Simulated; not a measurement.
# YRh: hydrostatic pressure series

The calculation used an electronic-structure code, DFT PBEsol, scalar-relativistic, plane waves, PAW. Settings: 420 eV cutoff, 12×12×12 k-mesh, Gaussian smearing of 0.10 eV, no spin polarisation.

Starting point, cell and atoms relaxed:

```xyz
2
Lattice="3.3834 0.0000 0.0000 0.0000 3.3834 0.0000 0.0000 0.0000 3.3834" Properties=species:S:1:pos:R:3 pbc="T T T"
Y     1.6917    1.6917    1.6917
Rh    0.0000    0.0000    0.0000
```

Cell and atoms are relaxed at each pressure within the symmetry of the start, at zero temperature, so transitions that lower the symmetry aren't seen. The k-mesh given is that at zero pressure and may differ at others. a, b and c are the lengths of the cell vectors above.

```csv
P (GPa),V (Å³/atom),V/V0,a (Å),b (Å),c (Å)
-1,19.53,1.008,3.393,3.393,3.393
0,19.37,1.000,3.383,3.383,3.383
1,19.21,0.992,3.374,3.374,3.374
4,18.77,0.969,3.348,3.348,3.348
12,17.83,0.921,3.292,3.292,3.292
25,16.67,0.861,3.219,3.219,3.219
50,15.14,0.782,3.117,3.117,3.117
90,13.59,0.702,3.007,3.007,3.007
```

**Question.** What bulk modulus and pressure derivative fit these points?

**Answer.** A third-order Birch–Murnaghan fit gives B0 = 122 GPa and B0' = 4.1.

Timing: 8 of the runs behind this (inputs of 2 atoms) took 7.5 to 22 s of wall time each (median 15 s), on 1 to 2 threads of Arm Neoverse V1 or Intel Xeon Platinum 8488C (Sapphire Rapids). Among them: PBEsol cell relaxation, 9.6 s on 2 threads. The hosts were shared, and the program was a development build.
